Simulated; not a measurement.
SiC (Moissanite 3C):

```xyz
2
Lattice="0.0000 2.1790 2.1790 2.1790 0.0000 2.1790 2.1790 2.1790 0.0000" Properties=species:S:1:pos:R:3 pbc="T T T"
Si    0.0000    0.0000    0.0000
C     3.2685    3.2685    3.2685
```

* Program: an electronic-structure code
* Task: relaxation of cell and atoms
* Functional: LDA
* Potentials or basis: built-in PAW
* Cutoff: 420 eV (not typed: the program's choice for these potentials)
* k mesh: 10 × 10 × 10
* Occupations: fermi-dirac, width 0.05 eV
* Spin: no spin polarisation

At the start: volume 10.35 Å³/atom.

Question: Where does the relaxation end?

Answer: It ends after 7 steps and the volume is 10.14 Å³/atom (-2.0 %); space group F-43m (No. 216, to 0.05 Å).

Step by step:
| step | energy change (eV) | largest force (eV/Å) | volume (Å³) |
| --- | --- | --- | --- |
| 1 | 0.0000 | 0.0000 | 20.69 |
| 2 | -0.0050 | 0.0000 | 20.47 |
| 3 | -0.0067 | 0.0000 | 20.28 |
| 4 | -0.0067 | 0.0000 | 20.29 |
| 5 | -0.0057 | 0.0000 | 20.29 |
| 6 | -0.0057 | 0.0000 | 20.28 |
| 7 | -0.0057 | 0.0000 | 20.28 |

Final structure:
```xyz
2
Lattice="0.0000 2.1645 2.1645 2.1645 0.0000 2.1645 2.1645 2.1645 0.0000" Properties=species:S:1:pos:R:3 pbc="T T T"
Si    0.0000    0.0000    0.0000
C     3.2467    3.2467    3.2467
```

Caveat: the plane-wave basis is chosen anew once the cell has moved, so the energies of steps on either side of that aren't comparable; the pressure holds a Pulay correction of +0.4 GPa for the finite cutoff; the PAW data sets come from PBE, with cores solved anew for the run's functional, which leaves a small shift of forces and pressure.

Cost: the LDA cell relaxation behind this (2 atoms in its input) took 3.8 s of wall time on 2 threads of Arm Neoverse V2, with a peak memory of 0.28 GiB. Launch command: `dft run input.yaml --threads 2 --pin off --max-ram 5632MiB --backend cpu --events-out ev --progress --plain --runs-dir out`. The host was shared, and the program was a development build.
